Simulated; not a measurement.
## CsAu: the effect of functional

CsAu:

```
Au Cs
1.0
     4.25800    0.00000    0.00000
     0.00000    4.25800    0.00000
     0.00000    0.00000    4.25800
Au Cs
1 1
Direct
  0.00000 0.00000 0.00000
  0.50000 0.50000 0.50000
```

Alike in all runs:

```yaml
Program: an electronic-structure code
Task: band structure
Potentials_or_basis: all-electron LAPW, scalar-relativistic
Cutoff: 123 eV (chosen from the basis error)
Basis_error_allowed: 0.001 eV/atom
k_mesh: 6 × 6 × 6
Occupations: fermi-dirac, width 0.05 eV
Spin: no spin polarisation
```

| functional | gap on the mesh (eV) | pressure (GPa) |
| --- | --- | --- |
| PBE | 0.97 | 1.0 |
| LDA | 0.89 | -2.2 |
| PBEsol | ? | ? |
| r2SCAN | 1.30 | 0.2 |

Task: What does the run with functional PBEsol give?

Result: gap on the mesh 0.89 eV; pressure -0.8 GPa.

Caveats: spin-orbit coupling is left out, which moves the levels of the heavy elements.

Cost: 4 timed runs behind this (inputs of 2 atoms) needed 10 to 19 s of wall time each, on one thread of Intel Xeon at 2.7 GHz. The hosts were shared, so the times are rough. The program was a development build.
